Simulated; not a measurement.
One structure, 3 elements: BN, AlN, GaN

Plane-wave DFT with scalar-relativistic PAW potentials, cutoff 420 eV, Γ-centred meshes chosen by cell and gap, Gaussian smearing with energies taken to zero width. Every cell was relaxed (cell and atoms) in a run of its own, within the symmetry of its start. Functional: LDA.

All members share space group F-43m and the same sites; only the element on one set of sites changes (B, Al, Ga). Members needn't be the stable form of their composition. Energies over the elements, where given, are against the elements' standard states in the same functional (H₂, N₂, O₂ and halogens uncorrected, Hg as a solid). The first member:

Space group F-43m (No. 216). a = 3.581 Å, b = 3.581 Å, c = 3.581 Å, α = 90.00°, β = 90.00°, γ = 90.00°
```json
{"atom": "B", "site": "4a", "symmetry": "-43m", "x": "0.0000", "y": "0.0000", "z": "0.0000"}
{"atom": "N", "site": "4c", "symmetry": "-43m", "x": "0.2500", "y": "0.2500", "z": "0.2500"}
```

```tsv
compound	V (Å³/atom)	a (Å)	gap on mesh (eV)	energy over elements (eV/atom)
BN	5.74	3.581	4.39	-1.559
GaN	11.06	4.455	1.96	-0.763
```

**Question.** Predict the member with Al.

**Answer.** V (Å³/atom) 10.23, a (Å) 4.342, gap on mesh (eV) 3.25, energy over elements (eV/atom) -1.678. Interpolating linearly in period between B and Ga would give 8.40 Å³/atom (18.0 % too small) and a gap of 3.17 eV, with -1.161 eV/atom over the elements. Over the whole series the volume grows at each step down the group; the gap narrows; binding against the elements is strongest for Al.

Timing: 7 timed runs behind this took 0.66 to 46 s of wall time each (median 4.3 s), on 1 to 8 threads of various AMD EPYC and Intel Xeon processors (where recorded). Some hosts were shared, so the times are rough. The program was a development build.
